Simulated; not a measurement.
The system is CaGe2.

```
CELL_PARAMETERS angstrom
4.00464 0.00000 0.00000
-2.00232 3.46812 0.00000
0.00000 0.00000 10.16286
ATOMIC_POSITIONS crystal
Ge 0.00000 0.00000 0.50021
Ge 0.00000 0.00000 0.00021
Ge 0.66667 0.33333 0.10454
Ge 0.33333 0.66667 0.60454
Ca 0.66667 0.33333 0.79226
Ca 0.33333 0.66667 0.29226
```

The cell comes from a database or a generator and needn't be the stable form of this composition.

* Program: an electronic-structure code
* Task: single point
* Functional: PBE
* Potentials or basis: built-in PAW
* Cutoff: 420 eV (not typed: the program's choice for these potentials)
* k mesh: 8 × 8 × 3
* Occupations: fermi-dirac, width 0.05 eV
* Spin: no spin polarisation

On this cell: pressure 1.4 GPa; largest force 0.157 eV/Å; band gap on the k mesh none (metal or under the smearing width).

The same run follows on a disturbed copy (atoms moved at random, drawn with an rms of 0.05 Å):

```
Ge Ca
1.0
     4.00464    0.00000    0.00000
    -2.00232    3.46812    0.00000
     0.00000    0.00000   10.16286
Ge Ca
4 2
Direct
  0.00007 0.99835 0.49869
  0.00278 0.99656 0.00173
  0.65389 0.32887 0.10910
  0.32712 0.66293 0.60925
  0.67039 0.34665 0.79461
  0.32695 0.66190 0.29443
```

Q: What does the disturbed cell give?

A: The energy (extrapolated to zero smearing) moves by +3.3 meV/atom; pressure 1.2 GPa; largest force 0.438 eV/Å; band gap on the k mesh none (metal or under the smearing width).

Forces on the atoms (eV/Å):
```
Ge  -0.144 -0.062  0.245
Ge  -0.405  0.018 -0.001
Ge   0.433  0.039 -0.057
Ge   0.137  0.143 -0.249
Ca   0.013 -0.151  0.042
Ca  -0.034  0.012  0.020
```

Stress tensor (GPa, compression positive):
```
1.51 0.13 0.35
0.13 1.42 0.04
0.35 0.04 0.59
```

Time and hardware: of two timed runs behind this (PBE single point; inputs of 6 atoms), the shorter took 5.1 s of wall time and the longer 25 s, on 2 threads of Arm Neoverse V2. Launch command: `dft run input.yaml --threads 2 --pin off --max-ram 5120MiB --backend cpu --events-out ev --progress --plain --runs-dir out`. The hosts were shared, so the times are rough. The program was a development build.
